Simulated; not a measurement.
# HfO2 (Fm-3m): a series of runs

The runs below take HfO2 through single point, equation of state, with LDA.

Everything below comes from runs of the program. Logs are shortened: lines on timing, memory, paths and dates and some standing lists are left out, and cuts for length are marked.

## 1. Starting point

It takes space group Fm-3m (No. 225, cubic). The conventional cell has a = 5.115 Å, b = 5.115 Å, c = 5.115 Å, α = 90.00°, β = 90.00°, γ = 90.00°. Hf (site symmetry m-3m) has 8 O at 2.21 Å as nearest neighbours. O (site symmetry -43m) is surrounded by 4 Hf at 2.21 Å.

Measurements of this composition are mostly on another form, of space group No. 14.

## 2. Single point, LDA, 10.48 Å³/atom (volume scaled by 0.94)

input.yaml

```yaml
crystal:
  lattice:
    - [0.0, 2.505291473, 2.505291473]
    - [2.505291473, 0.0, 2.505291473]
    - [2.505291473, 2.505291473, 0.0]
  atoms:
    - { symbol: Hf, position: [0.0, 0.0, 0.0] }
    - { symbol: O, position: [0.75, 0.75, 0.75] }
    - { symbol: O, position: [0.25, 0.25, 0.25] }
kpoints:
  mp_grid: { grid: [9, 9, 9] }
scf:
  occupations: { method: fermi_dirac, width: 0.05 }
hamiltonian:
  xc: lda
  pseudopotentials: { kind: all_electron, lapw: { basis_error: 0.002 } }
output:
  forces: true
  stress: true
  eigenvalues: true
```

Potentials or basis: all-electron LAPW, scalar-relativistic.

Run with:

```
> dft run input.yaml --threads 2 --pin off --max-ram 8192MiB --backend cpu --events-out ev --progress --plain --runs-dir out
```

The program printed:

```text
Warning: RAYON_NUM_THREADS=2 ignored (pool sized by the plan → 2); use --threads N
LAPW: plane waves up to 9.711 Å⁻¹, error target 2.0e-3 eV per atom; small_component_spin mean_spin; O in spheres of 0.928 Å, 8 of its electrons in bands, Dirac shells []; Hf in spheres of 1.242 Å, 42 of its electrons in bands, Dirac shells [] (how accurate: hamiltonian.pseudopotentials.lapw.basis_error, Limitations)
Engine: dft, x86_64-unknown-linux-gnu
Pseudopotentials: kind: all_electron
Pseudopotential: Hf, LAPW, valence charge 42, lapw/all_electron/scalar/gaussian/Hf, Koelling and Harmon's equation, gaussian nucleus
Pseudopotential: O, LAPW, valence charge 8, lapw/all_electron/scalar/gaussian/O, Koelling and Harmon's equation, gaussian nucleus
Functional definition: SPW92
  exchange = slater_x
  correlation = pw_c
Crystal: 3 atoms, lattice volume = 31.449 Å³
Basis set: ecut = 359.2995257567259 eV, 531 PW (Γ), exchange–correlation at level 2
Bands: 35, of which v1, the nominal top of the filled ones, is band 29 counted from 1 (28 counted from 0)
Symmetry: 48 space group operations
Space group: Fm-3m (ITA 225), of the structure as read, at distance tolerance 3.2e-5 Å
k-points: 35 of 729
Non-local potential: Hf, projectors of the file, none
Non-local potential: O, projectors of the file, none
Initial density: superposition of atomic densities (chi_scale 0.1, normalization cell, long waves kept (reshape's long-wave potential 0.00 eV rms))
Initial wavefunctions: plane waves of lowest kinetic energy (no species holds an atomic orbital)
Functional: x = slater, c = lda
iter 1 solved again at ethr=1.26e-2 eV; its pass at ethr=1.00e-1 eV (dr2=7.33e0 eV) is discarded
SCF iter   1: F=—  HF=-414088.158980 eV  |F-HF|=—  |Δ(HF+E_count)|=         —  Δρ=1.45e-1  dr2=7.33e0  ethr=1.26e-2  ⟨swp⟩=2.0  Hψ=7574  notcnv=0
preconditioner: auto → none  [insulator: Δε(μ)=6.943 eV  Ē_g=19.711 eV  σ=0.050 eV  W_gap=1.00  n_scr=14 (ndim 8)  ℏωp=39.7 eV  f_vac=0.040  D(μ)=0.00/eV (n_scr^D=0)  ε∞_Penn≈5.1]
SCF iter   2: F=—  HF=-414085.412272 eV  |F-HF|=—  |Δ(HF+E_count)|=    2.75e0  Δρ=6.28e-2  dr2=1.11e0  ethr=1.26e-2  ⟨swp⟩=3.0  Hψ=3705  notcnv=0
SCF iter   3: F=—  HF=-414084.097190 eV  |F-HF|=—  |Δ(HF+E_count)|=    1.32e0  Δρ=2.35e-2  dr2=1.95e-1  ethr=1.91e-3  ⟨swp⟩=3.0  Hψ=4052  notcnv=0
iter 4 solved again at ethr=5.31e-6 eV; its pass at ethr=3.36e-4 eV (dr2=3.08e-3 eV) is discarded
SCF iter   4: F=—  HF=-414084.053445 eV  |F-HF|=—  |Δ(HF+E_count)|=         —  Δρ=3.30e-3  dr2=3.08e-3  ethr=5.31e-6  ⟨swp⟩=2.0  Hψ=6370  notcnv=0
the basis was enlarged: its passes take 166.9 KiB over the memory plan, 2 of 2 planned eigensolver slots
SCF iter   5: F=—  HF=-414084.036127 eV  |F-HF|=—  |Δ(HF+E_count)|=   1.73e-2  Δρ=3.98e-3  dr2=5.98e-3  ethr=5.30e-6  ⟨swp⟩=2.8  Hψ=3713  notcnv=0
SCF iter   6: F=—  HF=-414084.033614 eV  |F-HF|=—  |Δ(HF+E_count)|=   2.51e-3  Δρ=1.61e-3  dr2=9.65e-4  ethr=5.30e-6  ⟨swp⟩=2.0  Hψ=3675  notcnv=0
SCF iter   7: F=—  HF=-414084.033032 eV  |F-HF|=—  |Δ(HF+E_count)|=   5.83e-4  Δρ=7.80e-5  dr2=8.26e-7  ethr=1.66e-6  ⟨swp⟩=2.0  Hψ=3675  notcnv=0
SCF iter   8: F=—  HF=-414084.033033 eV  |F-HF|=—  |Δ(HF+E_count)|=   1.17e-6  Δρ=6.52e-5  dr2=1.70e-6  ethr=1.42e-9  ⟨swp⟩=3.0  Hψ=3831  notcnv=0
SCF iter   9: F=-414084.033032 eV  HF=-414084.033032 eV  |F-HF|=5.12e-9  |Δ(HF+E_count)|=   6.97e-7  Δρ=2.99e-6  dr2=3.66e-9  ethr=1.42e-9  ⟨swp⟩=2.0  Hψ=3675  notcnv=0
SCF 1 converged in 9 iterations: F = -414084.033032 eV  dr2 = 3.66e-9
SCF converged after 9 iterations
Free energy (F): -414084.033032 eV
Harris-Foulkes:  -414084.033032 eV  (|F-HF|=5.12e-9)
Internal energy: -414084.033032 eV  (E = F + TS)
E sigma→0 (E₀):  -414084.033032 eV
Fermi energy:    18.501631 eV
--- Per-component energies (eV) ---
  E_band       = -5814.219640
  E_kinetic    = 460150.451017
  E_xc         = -8612.576048
  E_electrostatic = -865621.908000  (all electrons and nuclei)
  E_smearing   = -0.000000  (= −TS)
  E_closure    = 0.000000  (closes the sum)
  E_atoms      = -414053.704945  (free atoms, spherical and without spin; not in F)
  Σ components = -414084.033032   (vs F -414084.033032, Δ=0.00e0)
  Basis errors (estimates in eV, not in F): energy 7.9e-4 per atom: plane waves 7.1e-4 (4.1e-4 summed), levels above the bands 6.6e-93, relativity 1.1e-8, radial functions 7.7e-5, core shells 2.0e-6; eigenvalues (radial functions only) 4.9e-6; not estimated: angular momenta, meshes, grids; target (lapw.basis_error) 2.0e-3; muffin-tin radii O 0.928 Å, Hf 1.242 Å
--- Forces (eV/Å), atoms counted from 1 ---
  atom   1  Hf     0.00000000    -0.00000000     0.00000000
  atom   2  O      0.00000000    -0.00000000     0.00000000
  atom   3  O      0.00000000    -0.00000000    -0.00000000
  max |Σ_I F_I| component: 2.78e-17 eV/Å
--- Stress (GPa, compression-positive) ---
       -1.438471       0.000000      -0.000000
        0.000000      -1.438471       0.000000
       -0.000000       0.000000      -1.438471
  P = ⅓ Tr σ = -1.4385 GPa (-14.385 kbar)
--- Band table (eV; the first three rows and the last of 35) ---
  k-point 0: bands = ["-483.5219", "-483.5219", "-354.7222", "-354.7222", "-354.7222", "-183.1309", "-183.1309", "-183.1052", "-183.1052", "-183.1052", "-44.1445", "-12.7206", "-12.7206", "-12.7206", "-2.1084", "1.0270", "5.8987", "5.8987", "5.8987", "5.9744", "5.9744", "5.9744", "6.2198", "10.9738", "10.9738", "10.9738", "16.0192", "16.0192", "16.0192", "20.4100", "20.4100", "22.5440", "27.4657", "27.4657", "27.4657"]
  k-point 1: bands = ["-483.5219", "-483.5219", "-354.7222", "-354.7222", "-354.7222", "-183.1309", "-183.1309", "-183.1052", "-183.1052", "-183.1052", "-44.1425", "-12.7874", "-12.7278", "-12.7278", "-1.9228", "0.8964", "5.9019", "5.9019", "5.9020", "5.9687", "5.9687", "5.9745", "6.1709", "11.1041", "11.1041", "11.3577", "15.6398", "15.7628", "15.7628", "20.6759", "20.6759", "23.0377", "26.8228", "27.2251", "27.2251"]
  k-point 2: bands = ["-483.5219", "-483.5219", "-354.7222", "-354.7222", "-354.7222", "-183.1309", "-183.1309", "-183.1052", "-183.1052", "-183.1052", "-44.1373", "-12.9499", "-12.7459", "-12.7459", "-1.4629", "0.6131", "5.9087", "5.9087", "5.9128", "5.9567", "5.9567", "5.9749", "6.0805", "11.4354", "11.4354", "12.2733", "14.8270", "15.2657", "15.2657", "21.1300", "21.1300", "23.7278", "26.0842", "26.7580", "26.7580"]
  k-point 34: bands = ["-483.5219", "-483.5219", "-354.7222", "-354.7222", "-354.7222", "-183.1309", "-183.1309", "-183.1052", "-183.1052", "-183.1052", "-44.1216", "-13.1163", "-13.0362", "-12.8650", "0.0123", "0.0471", "5.9218", "5.9281", "5.9327", "5.9356", "5.9418", "5.9614", "5.9700", "11.0269", "11.4976", "13.6758", "14.1115", "15.2187", "16.2883", "21.3404", "21.7952", "23.9858", "24.1453", "25.2600", "29.2180"]
```

Wall time 7.5 s (2 threads of Intel Xeon Platinum 8375C at 2.90GHz (Ice Lake), shared host); peak memory 0.39 GiB.

Results:

```yaml
Free_energy: -414084.0330 eV
Pressure: -1.4 GPa
Band_gap_on_the_k_mesh: 3.76 eV, indirect (least direct gap 3.89 eV)
```

Caveat: spin-orbit coupling is left out, which moves the levels of the heavy elements; an odd mesh through Γ misses points on the zone boundary, where band edges often lie.

## 3. Single point, LDA, 10.71 Å³/atom (volume scaled by 0.96)

input.yaml, as its differences from that of step 2:

```diff
@@ -2,5 +2,5 @@
   lattice:
-    - [0.0, 2.505291473, 2.505291473]
-    - [2.505291473, 0.0, 2.505291473]
-    - [2.505291473, 2.505291473, 0.0]
+    - [0.0, 2.522934952, 2.522934952]
+    - [2.522934952, 0.0, 2.522934952]
+    - [2.522934952, 2.522934952, 0.0]
   atoms:
```

Potentials or basis: all-electron LAPW, scalar-relativistic.

Run with:

```
> dft run input.yaml --threads 2 --pin off --max-ram 8192MiB --backend cpu --events-out ev --progress --plain --runs-dir out
```

Run time: 7.3 s. Hardware: 2 threads of Intel Xeon Platinum 8375C at 2.90GHz (Ice Lake), shared host; peak memory 0.4 GiB.

Results (log left out):

| Quantity | Value |
| --- | --- |
| Free energy | -414084.0151 eV |
| Pressure | -7.0 GPa |
| Band gap on the k mesh | 3.71 eV, indirect (least direct gap 3.84 eV) |

Caveat: spin-orbit coupling is left out, which moves the levels of the heavy elements; an odd mesh through Γ misses points on the zone boundary, where band edges often lie.

## 4. Single point, LDA, 10.93 Å³/atom (volume scaled by 0.98)

input.yaml, as its differences from that of step 3:

```diff
@@ -2,5 +2,5 @@
   lattice:
-    - [0.0, 2.522934952, 2.522934952]
-    - [2.522934952, 0.0, 2.522934952]
-    - [2.522934952, 2.522934952, 0.0]
+    - [0.0, 2.5403350533, 2.5403350533]
+    - [2.5403350533, 0.0, 2.5403350533]
+    - [2.5403350533, 2.5403350533, 0.0]
   atoms:
```

Run with:

```
> dft run input.yaml --threads 2 --pin off --max-ram 8192MiB --backend cpu --events-out ev --progress --plain --runs-dir out
```

Wall time 7.7 s (2 threads of Intel Xeon Platinum 8375C at 2.90GHz (Ice Lake), shared host); peak memory 0.39 GiB.

Results (log left out):

```yaml
Free_energy: -414083.9752 eV
Pressure: -12.0 GPa
Band_gap_on_the_k_mesh: 3.66 eV, indirect (least direct gap 3.78 eV)
```

Caveat: spin-orbit coupling is left out, which moves the levels of the heavy elements; an odd mesh through Γ misses points on the zone boundary, where band edges often lie.

## 5. Single point, LDA, 11.15 Å³/atom

input.yaml, as its differences from that of step 4:

```diff
@@ -2,5 +2,5 @@
   lattice:
-    - [0.0, 2.5403350533, 2.5403350533]
-    - [2.5403350533, 0.0, 2.5403350533]
-    - [2.5403350533, 2.5403350533, 0.0]
+    - [0.0, 2.5575, 2.5575]
+    - [2.5575, 0.0, 2.5575]
+    - [2.5575, 2.5575, 0.0]
   atoms:
```

Run with:

```
> dft run input.yaml --threads 2 --pin off --max-ram 8192MiB --backend cpu --events-out ev --progress --plain --runs-dir out
```

It took 7.3 s on 2 threads of Intel Xeon Platinum 8375C at 2.90GHz (Ice Lake), shared host; peak memory 0.39 GiB.

The run converged. Its results:

```
Free energy            : -414083.9155 eV
Pressure               : -16.5 GPa
Band gap on the k mesh : 3.61 eV, indirect (least direct gap 3.73 eV)
```

Caveat: spin-orbit coupling is left out, which moves the levels of the heavy elements; an odd mesh through Γ misses points on the zone boundary, where band edges often lie.

## 6. Single point, LDA, 11.38 Å³/atom (volume scaled by 1.02)

input.yaml, as its differences from that of step 5:

```diff
@@ -2,5 +2,5 @@
   lattice:
-    - [0.0, 2.5575, 2.5575]
-    - [2.5575, 0.0, 2.5575]
-    - [2.5575, 2.5575, 0.0]
+    - [0.0, 2.5744375797, 2.5744375797]
+    - [2.5744375797, 0.0, 2.5744375797]
+    - [2.5744375797, 2.5744375797, 0.0]
   atoms:
```

Potentials or basis: all-electron LAPW, scalar-relativistic.

Run with:

```
> dft run input.yaml --threads 2 --pin off --max-ram 8192MiB --backend cpu --events-out ev --progress --plain --runs-dir out
```

Wall time 6.7 s (2 threads of Intel Xeon Platinum 8375C at 2.90GHz (Ice Lake), shared host); peak memory 0.39 GiB.

The run converged. Its results:

* Free energy: -414083.8383 eV
* Pressure: -20.5 GPa
* Band gap on the k mesh: 3.56 eV, indirect (least direct gap 3.68 eV)

Caveat: spin-orbit coupling is left out, which moves the levels of the heavy elements; an odd mesh through Γ misses points on the zone boundary, where band edges often lie.

## 7. Single point, LDA, 11.60 Å³/atom (volume scaled by 1.04)

input.yaml, as its differences from that of step 6:

```diff
@@ -2,5 +2,5 @@
   lattice:
-    - [0.0, 2.5744375797, 2.5744375797]
-    - [2.5744375797, 0.0, 2.5744375797]
-    - [2.5744375797, 2.5744375797, 0.0]
+    - [0.0, 2.5911551753, 2.5911551753]
+    - [2.5911551753, 0.0, 2.5911551753]
+    - [2.5911551753, 2.5911551753, 0.0]
   atoms:
```

Run with:

```
> dft run input.yaml --threads 2 --pin off --max-ram 8192MiB --backend cpu --events-out ev --progress --plain --runs-dir out
```

Run time: 7.9 s. Hardware: 2 threads of Intel Xeon Platinum 8375C at 2.90GHz (Ice Lake), shared host; peak memory 0.4 GiB.

The run converged. Its results:

```yaml
Free_energy: -414083.7452 eV
Pressure: -24.0 GPa
Band_gap_on_the_k_mesh: 3.51 eV, indirect (least direct gap 3.62 eV)
```

Caveat: spin-orbit coupling is left out, which moves the levels of the heavy elements; an odd mesh through Γ misses points on the zone boundary, where band edges often lie.

## 8. Single point, LDA, 11.82 Å³/atom (volume scaled by 1.06)

input.yaml, as its differences from that of step 7:

```diff
@@ -2,5 +2,5 @@
   lattice:
-    - [0.0, 2.5911551753, 2.5911551753]
-    - [2.5911551753, 0.0, 2.5911551753]
-    - [2.5911551753, 2.5911551753, 0.0]
+    - [0.0, 2.6076597933, 2.6076597933]
+    - [2.6076597933, 0.0, 2.6076597933]
+    - [2.6076597933, 2.6076597933, 0.0]
   atoms:
```

Run with:

```
> dft run input.yaml --threads 2 --pin off --max-ram 8192MiB --backend cpu --events-out ev --progress --plain --runs-dir out
```

Run time: 7.2 s. Hardware: 2 threads of Intel Xeon Platinum 8375C at 2.90GHz (Ice Lake), shared host; peak memory 0.39 GiB.

Results (log left out):

```
Free energy            : -414083.6382 eV
Pressure               : -27.2 GPa
Band gap on the k mesh : 3.46 eV, indirect (least direct gap 3.57 eV)
```

Caveat: spin-orbit coupling is left out, which moves the levels of the heavy elements; an odd mesh through Γ misses points on the zone boundary, where band edges often lie.

## 9. Equation of state, LDA

Potentials or basis: all-electron LAPW, scalar-relativistic.

No new run: the results of the series are fitted here.

What came out:

- Equilibrium volume: 10.43 Å³/atom (rough: see the caveat)
- Bulk modulus: 284 GPa (rough)

Energy against volume, from the lowest point:
```
volume (Å³/atom)  energy (meV/atom)
          10.483               0.00
          10.706               5.97
          10.929              19.28
          11.152              39.17
          11.375              64.93
          11.598              95.93
          11.821             131.63
```

Caveat: the minimum lies near or beyond the end of the volumes run. The run has no spin-orbit coupling, so splittings on Hf are missing.

## 10. For comparison

An earlier run on the cell as given: functional PBEsol; potentials or basis all-electron LAPW, scalar-relativistic; cutoff 371 eV (chosen from the basis error); basis error allowed 0.001 eV/atom; k mesh 9 × 9 × 9; occupations fermi-dirac, width 0.05 eV; no spin polarisation.

* Pressure: -10.2 GPa
* Band gap on the k mesh: 3.69 eV, indirect (least direct gap 3.81 eV)
* Loewdin charges: Hf +1.44; O -0.67 e
